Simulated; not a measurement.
**Ga2O3: Fe on a Ga site**

Theory: DFT r2SCAN, scalar-relativistic, plane waves, PAW. (500 eV cutoff, 2×2×2 k-mesh, shifted by half a step, Gaussian smearing of 0.01 eV, collinear spin)

Host crystal, relaxed:

```yaml
crystal:
  lattice:
    - [6.12699, -1.51944, -0.00266]
    - [6.12699, 1.51944, -0.00266]
    - [-1.38360, 0.00000, 5.64170]
  atoms:
    - { symbol: Ga, position: [0.34130, 0.34130, 0.68544] }
    - { symbol: Ga, position: [0.65870, 0.65870, 0.31456] }
    - { symbol: Ga, position: [0.90942, 0.90942, 0.20509] }
    - { symbol: Ga, position: [0.09058, 0.09058, 0.79491] }
    - { symbol: O, position: [0.50374, 0.50374, 0.74384] }
    - { symbol: O, position: [0.49626, 0.49626, 0.25616] }
    - { symbol: O, position: [0.82668, 0.82668, 0.43652] }
    - { symbol: O, position: [0.17332, 0.17332, 0.56348] }
    - { symbol: O, position: [0.16426, 0.16426, 0.10921] }
    - { symbol: O, position: [0.83574, 0.83574, 0.89079] }
```

Supercell of 40 atoms, rows in host cell vectors: 1 0 1; -1 2 0; -2 2 1. Atoms relax at the host's cell from a start displaced at random by 0.06 Å near the defect, so other minima may exist. The cell is small, so energies carry finite-size errors of tenths of an eV. The host's Kohn–Sham gap is 3.02 eV. Atoms are taken from and returned to the elements' standard states.

With moments and this functional the run may sit in a state above the lowest one.

Defect: Fe on a Ga site set at (0.341, 0.341, 0.685) of the host cell. Before relaxation its nearest neighbours are 3 O at 1.94 Å, 1 O at 2.01 Å, 2 O at 2.08 Å.

```tsv
charge	E_f at the valence band top (eV)	moment (μB)	largest move (Å)	atoms near the site
0	1.29	5.00	0.04	2 O at 1.95 Å, 1 O at 1.96 Å, 1 O at 2.06 Å, 2 O at 2.13 Å
```

Cost: 2 runs of about 55 core-minutes in all, on Intel Xeon Processor @ 2.50GHz (Skylake/Cascade Lake) (shared hosts).